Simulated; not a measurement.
# SnS2 (Berndtite-2T) (P-3m1): a series of runs

Runs on SnS2 (Berndtite-2T). Level: PBE. Tasks: elastic constants, band structure.

All numbers are computed with an electronic-structure code; they aren't measurements. Logs are shortened: lines on timing, memory, paths and dates and some standing lists are left out, and cuts for length are marked.

## Step 1: Starting point

It takes space group P-3m1 (No. 164, trigonal). Conventional cell: a = 3.639 Å, b = 3.639 Å, c = 5.868 Å, α = 90.00°, β = 90.00°, γ = 120.00°. Around Sn (site symmetry -3m) lie 6 S at 2.56 Å. S (site symmetry 3m) has 3 Sn at 2.56 Å as nearest neighbours.

## Step 2: Elastic constants, PBE

Input file input.yaml:

```yaml
crystal:
  lattice:
    - [3.639, 0.0, 0.0]
    - [-1.8195, 3.1514664444, 0.0]
    - [0.0, 0.0, 5.868]
  atoms:
    - { symbol: Sn, position: [0.0, 0.0, 0.0] }
    - { symbol: S, position: [0.6666666667, 0.3333333333, 0.75] }
    - { symbol: S, position: [0.3333333333, 0.6666666667, 0.25] }
hamiltonian:
  xc: pbe
  pseudopotentials: { kind: paw }
kpoints:
  mp_grid: { grid: [6, 6, 4] }
scf:
  occupations: { method: fixed }
output:
  forces: true
  stress: true
elastic:
  mode: relaxed_ion
  stencil: two_point
```

Potentials or basis: built-in PAW.

Launch:

```sh
> dft run input.yaml --threads 2 --pin off --max-ram 5632MiB --backend cpu --events-out ev --progress --plain --runs-dir out
```

The log of the run:

```text
Warning: RAYON_NUM_THREADS=2 ignored (pool sized by the plan → 2); use --threads N
Engine: dft, x86_64-unknown-linux-gnu
Pseudopotentials: kind: paw
Pseudopotential: Sn, paw, valence charge 14, recommended cutoff 420 eV (normal), Sn.paw
Pseudopotential: S, paw, valence charge 6, recommended cutoff 420 eV (normal), S.paw
Functional definition: PBE
  parameter kappa = 0.804
  parameter beta = 0.06672455060314922
  exchange = pbe_x(kappa = kappa, mu = beta*pi^2/3)
  correlation = pbe_c(beta = beta)
Crystal: 3 atoms, lattice volume = 67.295 Å³
Basis set: ecut = 420 eV, 1315 PW (Γ), exchange–correlation on 50×50×80 points (8 copies of the dense FFT grid, shifted against one another)
Bands: 17, of which v1, the nominal top of the filled ones, is band 13 counted from 1 (12 counted from 0)
Symmetry: 12 space group operations
Space group: P-3m1 (ITA 164), of the structure as read, at distance tolerance 4.1e-5 Å
k-points: 24 of 144
Non-local potential: Sn, projectors of the file, l = 0: 2, l = 1: 2, l = 2: 2, l = 3: 2
Non-local potential: S, projectors of the file, l = 0: 2, l = 1: 2, l = 2: 2
PAW form: soft (Blöchl's): semilocal exchange-correlation on the pseudo side does not see the compensation charge
PAW one-centre angular grid: Sn, 590 points (default); XC on 64 Gauss nodes
PAW one-centre angular grid: S, 110 points (default); XC on 64 Gauss nodes
Initial density: superposition of atomic densities (neutral atoms: chi_scale 0, normalization atom), corrected by the library's trained network
Initial wavefunctions: pseudopotential atomic-orbital guess
Functional: x = pbe(κ = 0.804, μ = 0.2195149727645171), c = pbe(β = 0.06672455060314922)
SCF iter   1: F=—  HF=-7829.394247 eV  |F-HF|=—  |Δ(HF+E_count)|=         —  Δρ=1.11e-3  dr2=6.91e-4  ethr=1.77e-3  ⟨swp⟩=5.0  Hψ=1914  notcnv=0  defer=43
preconditioner: auto → Resta (q_TF=auto, 2.328 Å⁻¹)  ε∞=3.0  [insulator: Δε(μ)=1.465 eV  Ē_g=16.136 eV  n_scr=22 (ndim 8)  ℏωp=23.1 eV  f_vac=0.022  ε∞_Penn≈3.0]
SCF iter   2: F=—  HF=-7829.393471 eV  |F-HF|=—  |Δ(HF+E_count)|=   7.76e-4  Δρ=6.01e-4  dr2=2.65e-4  ethr=2.66e-6  ⟨swp⟩=2.0  Hψ=963  notcnv=0  defer=45
SCF iter   3: F=—  HF=-7829.393645 eV  |F-HF|=—  |Δ(HF+E_count)|=   1.73e-4  Δρ=3.93e-4  dr2=7.40e-5  ethr=1.02e-6  ⟨swp⟩=2.0  Hψ=771  notcnv=0  defer=45
SCF iter   4: F=—  HF=-7829.393692 eV  |F-HF|=—  |Δ(HF+E_count)|=   4.73e-5  Δρ=1.58e-4  dr2=1.26e-5  ethr=2.85e-7  ⟨swp⟩=2.0  Hψ=555  notcnv=0  defer=44
SCF iter   5: F=—  HF=-7829.393692 eV  |F-HF|=—  |Δ(HF+E_count)|=   1.49e-7  Δρ=4.84e-5  dr2=2.74e-6  ethr=4.84e-8  ⟨swp⟩=2.0  Hψ=720  notcnv=0  defer=2
SCF iter   6: F=—  HF=-7829.393689 eV  |F-HF|=—  |Δ(HF+E_count)|=   2.67e-6  Δρ=2.17e-5  dr2=3.56e-7  ethr=1.05e-8  ⟨swp⟩=2.1  Hψ=520  notcnv=0
SCF iter   7: F=—  HF=-7829.393689 eV  |F-HF|=—  |Δ(HF+E_count)|=   1.06e-7  Δρ=5.36e-6  dr2=2.04e-8  ethr=1.37e-9  ⟨swp⟩=2.0  Hψ=720  notcnv=0
SCF iter   8: F=—  HF=-7829.393689 eV  |F-HF|=—  |Δ(HF+E_count)|=   6.59e-9  Δρ=7.72e-7  dr2=4.56e-10  ethr=7.83e-11  ⟨swp⟩=2.0  Hψ=720  notcnv=0
SCF iter   9: F=—  HF=-7829.393689 eV  |F-HF|=—  |Δ(HF+E_count)|=  8.28e-11  Δρ=1.14e-7  dr2=9.48e-12  ethr=1.75e-12  ⟨swp⟩=2.0  Hψ=720  notcnv=0
SCF iter  10: F=—  HF=-7829.393689 eV  |F-HF|=—  |Δ(HF+E_count)|=  3.64e-12  Δρ=1.48e-8  dr2=2.41e-13  ethr=3.65e-14 (applied; sched 1.00e-12)  ⟨swp⟩=2.0  Hψ=720  notcnv=0
SCF iter  11: F=-7829.393689 eV  HF=-7829.393689 eV  |F-HF|=0.00e0  |Δ(HF+E_count)|=  9.09e-13  Δρ=3.03e-9  dr2=1.09e-14  ethr=1.00e-12  ⟨swp⟩=6.8  Hψ=1966  notcnv=0
SCF 1 converged in 11 iterations: F = -7829.393689 eV  dr2 = 1.09e-14
relax step   1: F+E_penalty+E_count = -7829.39368898 eV  Δ(F+E_penalty+E_count) = +0.000e0 eV  max|allowed force component| = 2.436e-1 eV/Å  Δτ_max = 0.0000 Å  (11 SCF iters, accepted)
Initial density: handed on by an earlier stage of this run
Initial wavefunctions: pseudopotential atomic-orbital guess (no wavefunctions were taken with the density)
SCF iter   1: F=—  HF=-7831.209442 eV  |F-HF|=—  |Δ(HF+E_count)|=         —  Δρ=4.98e-2  dr2=7.03e0  ethr=3.10e-3  ⟨swp⟩=4.8  Hψ=1900  notcnv=0  defer=41
preconditioner: auto → Resta (q_TF=auto, 2.328 Å⁻¹)  ε∞=3.2  [insulator: Δε(μ)=1.541 eV  Ē_g=15.648 eV  n_scr=22 (ndim 8)  ℏωp=23.1 eV  f_vac=0.022  ε∞_Penn≈3.2]
SCF iter   2: F=—  HF=-7829.488637 eV  |F-HF|=—  |Δ(HF+E_count)|=    1.72e0  Δρ=1.22e-2  dr2=3.21e-1  ethr=3.10e-3  ⟨swp⟩=3.0  Hψ=849  notcnv=0  defer=39
SCF iter   3: F=—  HF=-7829.395275 eV  |F-HF|=—  |Δ(HF+E_count)|=   9.34e-2  Δρ=4.36e-3  dr2=1.86e-2  ethr=1.24e-3  ⟨swp⟩=2.0  Hψ=606  notcnv=0  defer=45
SCF iter   4: F=—  HF=-7829.391259 eV  |F-HF|=—  |Δ(HF+E_count)|=   4.02e-3  Δρ=1.18e-3  dr2=1.07e-3  ethr=7.16e-5  ⟨swp⟩=2.1  Hψ=595  notcnv=0  defer=45
SCF iter   5: F=—  HF=-7829.391575 eV  |F-HF|=—  |Δ(HF+E_count)|=   3.16e-4  Δρ=2.28e-4  dr2=3.72e-5  ethr=4.10e-6  ⟨swp⟩=2.1  Hψ=616  notcnv=0  defer=45
SCF iter   6: F=—  HF=-7829.391637 eV  |F-HF|=—  |Δ(HF+E_count)|=   6.25e-5  Δρ=2.63e-5  dr2=6.33e-7  ethr=1.43e-7  ⟨swp⟩=2.0  Hψ=618  notcnv=0  defer=39
[... 348 lines left out ...]
SCF iter   5: F=—  HF=-7829.398754 eV  |F-HF|=—  |Δ(HF+E_count)|=  1.82e-12  Δρ=1.25e-7  dr2=6.56e-12  ethr=5.63e-14 (applied; sched 1.00e-12)  ⟨swp⟩=1.0  Hψ=799  notcnv=0  defer=1
SCF iter   6: F=—  HF=-7829.398754 eV  |F-HF|=—  |Δ(HF+E_count)|=  1.82e-12  Δρ=9.92e-8  dr2=4.16e-12  ethr=2.52e-14 (applied; sched 1.00e-12)  ⟨swp⟩=1.0  Hψ=799  notcnv=0  defer=1
SCF iter   7: F=—  HF=-7829.398754 eV  |F-HF|=—  |Δ(HF+E_count)|=    0.00e0  Δρ=7.70e-8  dr2=2.52e-12  ethr=1.60e-14 (applied; sched 1.00e-12)  ⟨swp⟩=1.0  Hψ=799  notcnv=0  defer=1
SCF iter   8: F=—  HF=-7829.398754 eV  |F-HF|=—  |Δ(HF+E_count)|=  1.82e-12  Δρ=4.05e-8  dr2=7.17e-13  ethr=9.68e-15 (applied; sched 1.00e-12)  ⟨swp⟩=1.0  Hψ=799  notcnv=0  defer=1
SCF iter   9: F=—  HF=-7829.398754 eV  |F-HF|=—  |Δ(HF+E_count)|=  9.09e-13  Δρ=1.80e-8  dr2=1.41e-13  ethr=2.76e-15 (applied; sched 1.00e-12)  ⟨swp⟩=1.8  Hψ=917  notcnv=0  defer=1
SCF iter  10: F=-7829.398754 eV  HF=-7829.398754 eV  |F-HF|=1.82e-12  |Δ(HF+E_count)|=    0.00e0  Δρ=2.31e-10  dr2=3.40e-17  ethr=1.00e-12  ⟨swp⟩=4.3  Hψ=2344  notcnv=0
SCF 32 converged in 10 iterations: F = -7829.398754 eV  dr2 = 3.40e-17
SCF converged after 9 iterations
Free energy (F): -7829.398775 eV
Harris-Foulkes:  -7829.398775 eV  (|F-HF|=1.82e-12)
Internal energy: -7829.398775 eV  (E = F + TS)
E sigma→0 (E₀):  -7829.398775 eV
Fermi energy:    6.645699 eV
--- Per-component energies (eV) ---
  E_band       = -115.566657
  E_kinetic    = 401.149168
  E_local      = -1559.547512  (includes V_loc(G=0)·N_el)
  E_nonlocal   = 27.086546
  E_hartree    = 829.943232
  E_xc         = -574.984216
  E_vxc        = -269.131597  (∫ρ·V_xc dr)
  E_paw        = -5343.295507  (= ΣΔE_a)
  E_vpaw       = -375.009719  (= ΣTr[D̂ρ^β])
  E_aug_tail   = 0.000003  (compensation charges beyond the density's cutoff)
  E_ewald      = -1609.750489
  E_smearing   = -0.000000  (= −TS)
  E_closure    = 0.000000  (closes the sum)
  Σ components = -7829.398775   (vs F -7829.398775, Δ=0.00e0)
--- Forces (eV/Å), atoms counted from 1 ---
  atom   1  Sn     0.00000000     0.00000000     0.00000000
  atom   2  S      0.00000000    -0.00000000    -0.00004879
  atom   3  S      0.00000000     0.00000000     0.00004879
  max |Σ_I F_I| component: 1.36e-20 eV/Å
--- Stress (GPa, compression-positive) ---
        3.787558       0.000000       0.000000
        0.000000       3.787558      -0.000000
        0.000000       0.000000       2.480706
  P = ⅓ Tr σ = 3.3519 GPa (33.519 kbar)
--- Band table (eV; the first three rows and the last of 24) ---
  k-point 0: bands = ["-14.2976", "-14.2976", "-14.2526", "-14.2259", "-14.2259", "-7.1531", "-5.1068", "0.9114", "6.0602", "6.0602", "6.3148", "6.3148", "6.6457", "8.5856", "10.3559", "12.1249", "12.1249"]
  k-point 1: bands = ["-14.2976", "-14.2976", "-14.2524", "-14.2259", "-14.2259", "-7.0663", "-5.3040", "1.3957", "5.6044", "6.0011", "6.0011", "6.4007", "6.4007", "9.3141", "10.3986", "11.9824", "11.9824"]
  k-point 2: bands = ["-14.2976", "-14.2976", "-14.2523", "-14.2259", "-14.2259", "-6.9616", "-5.5107", "2.0472", "4.6377", "5.9608", "5.9608", "6.4684", "6.4684", "9.8089", "10.4287", "11.8493", "11.8493"]
  k-point 23: bands = ["-14.3179", "-14.3179", "-14.2283", "-14.2283", "-14.1999", "-4.6509", "-4.6509", "-0.3984", "2.5715", "2.5715", "3.0530", "6.3027", "6.3027", "9.6607", "11.8903", "11.8903", "13.6497"]
--- Elastic constants: 3 strain directions × 2 members + reference (group order 12) ---
  dense FFT box of the reference and of every strained cell: 25×25×40
  strains applied: 11, 33, 23; error gains: componentwise 1.00 (the most a stress slope's error grows in a printed constant), spectral 1.41 (1 for all six strains in a standard setting)
  reference relaxed by the batch: 5 steps; max|allowed force component| 2.44e-1 eV/Å at the deck's positions, 4.88e-5 at the last accepted step, 4.88e-5 by the solve of record
  largest displacement 2.1e-2 Å; the constants are those of the deck's cell at these positions:
  atoms:
    - { symbol: Sn, position: [-1.3397666081498282e-35, 8.487803210797508e-36, 1.970828761618731e-19] }
    - { symbol: S, position: [0.6666666666666666, 0.33333333333333337, 0.7464260577772891] }
    - { symbol: S, position: [0.33333333333333337, 0.6666666666666667, 0.25357394222271096] }
  C = ∂σ_k/∂η_j (tension-positive GPa; Voigt order 11 22 33 23 13 12):
       137.270     39.962     18.399     -1.501     -0.000      0.000
        39.962    137.270     18.399      1.501      0.000      0.000
        17.090     17.090     35.764     -0.000      0.000      0.000
        -1.497      1.497      0.000      9.438      0.000      0.000
        -0.000      0.000      0.000     -0.000      9.438     -1.497
        -0.000      0.000      0.000      0.000     -1.501     48.654
  reference stress σ⁰ (GPa):     -3.788     -3.788     -2.481      0.000     -0.000     -0.000
  C* (energy form; C + prestress term) asymmetry max|C*_kj − C*_jk| = 3.917e-3 GPa — a small one proves nothing (zero by symmetry where the batch's group is 432, −43m or m−3m); a large one is finite-difference/SCF noise where every solve meets its electron count
  moduli (Voigt/Reuss/Hill, GPa): K = 51.24/32.11/41.68   G = 29.16/16.23/22.69   E = 57.63   ν = 0.270
  mechanically stable: yes (min eigenvalue of sym C = 9.38 GPa)
  strain η (Voigt 11):  stress-route row diagonal C_11 = 137.27 GPa, energy-path curvature d²(F+E_count+ΔE)/dδ²/Ω₀ = 137.40 GPa
         δ    σ_11 (GPa)             F (eV)   n_scf  n_hpsi   n_pw
    -2.000e-3      -4.0639       -7829.3954591      10   14548   1338   relax 4 steps, max|allowed force component| 1.44e-7 eV/Å
     2.000e-3      -3.5149       -7829.4018402       9   13874   1340   relax 3 steps, max|allowed force component| 1.45e-7 eV/Å
  strain η (Voigt 33):  stress-route row diagonal C_33 = 35.76 GPa, energy-path curvature d²(F+E_count+ΔE)/dδ²/Ω₀ = 35.70 GPa
         δ    σ_33 (GPa)             F (eV)   n_scf  n_hpsi   n_pw
    -2.000e-3      -2.5528       -7829.3966397      10    7503   1338   relax 3 steps, max|allowed force component| 1.79e-7 eV/Å
     2.000e-3      -2.4097       -7829.4008234      10    7413   1350   relax 3 steps, max|allowed force component| 2.16e-7 eV/Å
  strain η (Voigt 23):  stress-route row diagonal C_44 = 9.44 GPa, energy-path curvature d²(F+E_count+ΔE)/dδ²/Ω₀ = 11.02 GPa
         δ    σ_23 (GPa)             F (eV)   n_scf  n_hpsi   n_pw
    -2.000e-3      -0.0191       -7829.3987571      10   14565   1338   relax 4 steps, max|allowed force component| 8.62e-7 eV/Å
     2.000e-3       0.0187       -7829.3987542      10   14587   1338   relax 3 steps, max|allowed force component| 3.10e-7 eV/Å
```

Wall time 99 s (2 threads of Intel Xeon at 2.50GHz (Skylake/Cascade Lake), shared host); peak memory 0.41 GiB.

Results:

```yaml
Free_energy: -7829.3988 eV
Pressure: 3.4 GPa
Band_gap_on_the_k_mesh: 1.45 eV, indirect (least direct gap 1.90 eV)
Voigt_bulk_modulus: 51 GPa
```

Stress tensor (GPa, compression positive):
```
3.79 0.00 0.00
0.00 3.79 0.00
0.00 0.00 2.48
```

Elastic tensor in Voigt notation (GPa, in the Cartesian axes of the cell as first typed):
```
137  40  18  -2   0   0
 40 137  18   2   0   0
 17  17  36   0   0   0
 -2   2   0   9   0   0
  0   0   0   0   9  -2
  0   0   0   0  -2  49
```

Caveat: the cell is more than 3 GPa from zero pressure, which shifts response properties; spin-orbit coupling is left out, which moves the levels of the heavy elements; this functional lacks dispersion, which binds the layers, so the pressure and a relaxed spacing across them are unreliable.

## Step 3: Band structure, PBE

input.yaml, as its differences from that of step 2:

```diff
@@ -13,5 +13,12 @@
 kpoints:
-  mp_grid: { grid: [6, 6, 4] }
+  mp_grid: { grid: [8, 8, 5] }
+  band_path:
+    path:
+      - [[0.0, 0.0, 0.0], [0.5, 0.0, 0.0], [0.3333333333, 0.3333333333, 0.0], [0.0, 0.0, 0.0], [0.0, 0.0, 0.5], [0.5, 0.0, 0.5], [0.3333333333, 0.3333333333, 0.5], [0.0, 0.0, 0.5]]
+      - [[0.5, 0.0, 0.5], [0.5, 0.0, 0.0]]
+      - [[0.3333333333, 0.3333333333, 0.0], [0.3333333333, 0.3333333333, 0.5]]
+    npoints: 14
 scf:
-  occupations: { method: fixed }
+  occupations: { method: fermi_dirac, width: 0.05 }
+  n_extra_bands: 7
 output:
@@ -19,4 +26,3 @@
   stress: true
-elastic:
-  mode: relaxed_ion
-  stencil: two_point
+  eigenvalues: true
+  fatbands: false
```

Potentials or basis: built-in PAW.

Launch:

```sh
> dft run input.yaml --threads 2 --pin off --max-ram 5632MiB --backend cpu --events-out ev --progress --plain --runs-dir out
```

The log of the run:

```text
Warning: RAYON_NUM_THREADS=2 ignored (pool sized by the plan → 2); use --threads N
scf.n_extra_bands = 7 over 13 filled bands (N_el = 26.0): the run solves 20 bands
[... 9 set-up lines as earlier in the session ...]
Crystal: 3 atoms, lattice volume = 67.295 Å³
Basis set: ecut = 420 eV, 1315 PW (Γ), exchange–correlation on 50×50×80 points (8 copies of the dense FFT grid, shifted against one another)
Bands: 20, of which v1, the nominal top of the filled ones, is band 13 counted from 1 (12 counted from 0)
[... 2 set-up lines as earlier in the session ...]
k-points: 40 of 320
[... 8 set-up lines as earlier in the session ...]
SCF iter   1: F=—  HF=-7829.399553 eV  |F-HF|=—  |Δ(HF+E_count)|=         —  Δρ=1.16e-3  dr2=7.05e-4  ethr=1.77e-3  ⟨swp⟩=6.2  Hψ=4584  notcnv=0  defer=8
preconditioner: auto → Resta (q_TF=auto, 2.328 Å⁻¹)  ε∞=2.7  [insulator: Δε(μ)=1.462 eV  Ē_g=17.793 eV  σ=0.050 eV  W_gap=1.00  n_scr=22 (ndim 8)  ℏωp=23.1 eV  f_vac=0.022  D(μ)=0.00/eV (n_scr^D=0)  ε∞_Penn≈2.7]
SCF iter   2: F=—  HF=-7829.398810 eV  |F-HF|=—  |Δ(HF+E_count)|=   7.43e-4  Δρ=6.32e-4  dr2=2.84e-4  ethr=2.71e-6  ⟨swp⟩=2.0  Hψ=1644  notcnv=0  defer=29
SCF iter   3: F=—  HF=-7829.398922 eV  |F-HF|=—  |Δ(HF+E_count)|=   1.12e-4  Δρ=3.23e-4  dr2=3.84e-5  ethr=1.09e-6  ⟨swp⟩=2.0  Hψ=1241  notcnv=0  defer=29
SCF iter   4: F=—  HF=-7829.399006 eV  |F-HF|=—  |Δ(HF+E_count)|=   8.40e-5  Δρ=1.41e-4  dr2=8.56e-6  ethr=1.48e-7  ⟨swp⟩=2.0  Hψ=921  notcnv=0  defer=29
SCF iter   5: F=—  HF=-7829.399004 eV  |F-HF|=—  |Δ(HF+E_count)|=   2.11e-6  Δρ=1.12e-5  dr2=1.95e-7  ethr=3.29e-8  ⟨swp⟩=2.0  Hψ=1239  notcnv=0  defer=29
SCF iter   6: F=-7829.399004 eV  HF=-7829.399004 eV  |F-HF|=8.99e-9  |Δ(HF+E_count)|=   9.77e-9  Δρ=5.03e-6  dr2=2.14e-8  ethr=3.85e-10  ⟨swp⟩=9.2  Hψ=3899  notcnv=0
SCF 1 converged in 6 iterations: F = -7829.399004 eV  dr2 = 2.14e-8
NSCF: frozen V_eff on 129 k-points
SCF converged after 6 iterations
Free energy (F): -7829.399004 eV
Harris-Foulkes:  -7829.399004 eV  (|F-HF|=8.99e-9)
Internal energy: -7829.399004 eV  (E = F + TS)
E sigma→0 (E₀):  -7829.399004 eV
Entropy (-TS):   -0.000000 eV (-0.000 meV/atom)
Fermi energy:    7.390087 eV
--- Per-component energies (eV) ---
  E_band       = -116.171397
  E_kinetic    = 401.773065
  E_local      = -1579.589386  (includes V_loc(G=0)·N_el)
  E_nonlocal   = 27.148443
  E_hartree    = 839.559368
  E_xc         = -575.197784
  E_vxc        = -269.424268  (∫ρ·V_xc dr)
  E_paw        = -5343.434808  (= ΣΔE_a)
  E_vpaw       = -375.198671  (= ΣTr[D̂ρ^β])
  E_aug_tail   = 0.000003  (compensation charges beyond the density's cutoff)
  E_ewald      = -1599.657904
  E_smearing   = -0.000000  (= −TS)
  E_closure    = -0.000000  (closes the sum)
  Σ components = -7829.399004   (vs F -7829.399004, Δ=0.00e0)
--- Forces (eV/Å), atoms counted from 1 ---
  atom   1  Sn    -0.00000000     0.00000000     0.00000000
  atom   2  S      0.00000000    -0.00000000    -0.24832495
  atom   3  S      0.00000000     0.00000000     0.24832495
  max |Σ_I F_I| component: 2.63e-31 eV/Å
--- Stress (GPa, compression-positive) ---
        4.422091       0.000000       0.000000
        0.000000       4.422091       0.000000
        0.000000       0.000000       4.038967
  P = ⅓ Tr σ = 4.2944 GPa (42.944 kbar)
--- Band table (eV; the first three rows and the last of 40) ---
  k-point 0: bands = ["-14.3081", "-14.3081", "-14.2625", "-14.2346", "-14.2346", "-7.2295", "-5.1380", "0.9881", "5.9932", "5.9932", "6.2725", "6.2725", "6.6524", "8.6263", "10.2998", "12.0882", "12.0882", "15.5483", "16.1214", "16.1214"]
  k-point 1: bands = ["-14.3081", "-14.3081", "-14.2624", "-14.2346", "-14.2346", "-7.1756", "-5.2648", "1.3034", "5.9261", "5.9554", "5.9554", "6.3278", "6.3278", "9.1428", "10.3315", "11.9938", "11.9938", "15.5729", "15.8921", "15.8921"]
  k-point 2: bands = ["-14.3081", "-14.3081", "-14.2622", "-14.2347", "-14.2347", "-7.0749", "-5.4758", "1.9481", "4.8940", "5.9113", "5.9113", "6.4008", "6.4008", "9.7020", "10.3772", "11.8500", "11.8500", "15.4478", "15.6073", "15.6073"]
  k-point 39: bands = ["-14.3517", "-14.3113", "-14.2492", "-14.2231", "-14.2070", "-4.8641", "-4.6093", "-0.4496", "2.3529", "2.7189", "3.4474", "6.0352", "6.2868", "9.4822", "12.0841", "12.3015", "13.6596", "14.6361", "15.6807", "16.7462"]
```

It took 7.4 s on 2 threads of Intel Xeon at 2.50GHz (Skylake/Cascade Lake), shared host; peak memory 0.38 GiB.

What came out:

```yaml
Free_energy: -7829.3990 eV
Pressure: 4.3 GPa
Largest_force: 0.248 eV/Å
Band_gap_on_the_k_mesh: 1.46 eV, indirect (least direct gap 1.95 eV)
Band_gap_along_the_path: 1.42 eV, indirect (least direct gap 1.95 eV)
```

Forces in eV/Å, atoms in the order of the input:
```
Sn   0.000  0.000  0.000
S    0.000  0.000 -0.248
S    0.000  0.000  0.248
```

Levels at the corners of the path, in eV from the valence-band top:
```tsv
point	band 10	band 11	band 12	band 13	band 14	band 15	band 16	band 17
Γ	-0.67	-0.39	-0.39	-0.01	1.96	3.64	5.43	5.43
M	-2.77	-2.59	-1.06	-0.31	1.71	4.46	5.91	6.11
K	-3.60	-3.26	-1.44	-1.44	2.03	6.97	6.97	7.75
Γ	-0.67	-0.39	-0.39	-0.01	1.96	3.64	5.43	5.43
A	-0.76	-0.76	-0.25	-0.25	3.12	3.72	5.16	5.16
L	-2.43	-1.83	-0.76	-0.67	1.49	4.67	5.52	6.34
H	-4.12	-3.63	-0.37	-0.37	3.07	5.36	5.36	7.09
A	-0.76	-0.76	-0.25	-0.25	3.12	3.72	5.16	5.16
L	-2.43	-1.83	-0.76	-0.67	1.49	4.67	5.52	6.34
M	-2.77	-2.59	-1.06	-0.31	1.71	4.46	5.91	6.11
K	-3.60	-3.26	-1.44	-1.44	2.03	6.97	6.97	7.75
H	-4.12	-3.63	-0.37	-0.37	3.07	5.36	5.36	7.09
```

Caveat: spin-orbit coupling is left out, which moves the levels of the heavy elements; this functional lacks dispersion, which binds the layers, so the pressure and a relaxed spacing across them are unreliable.
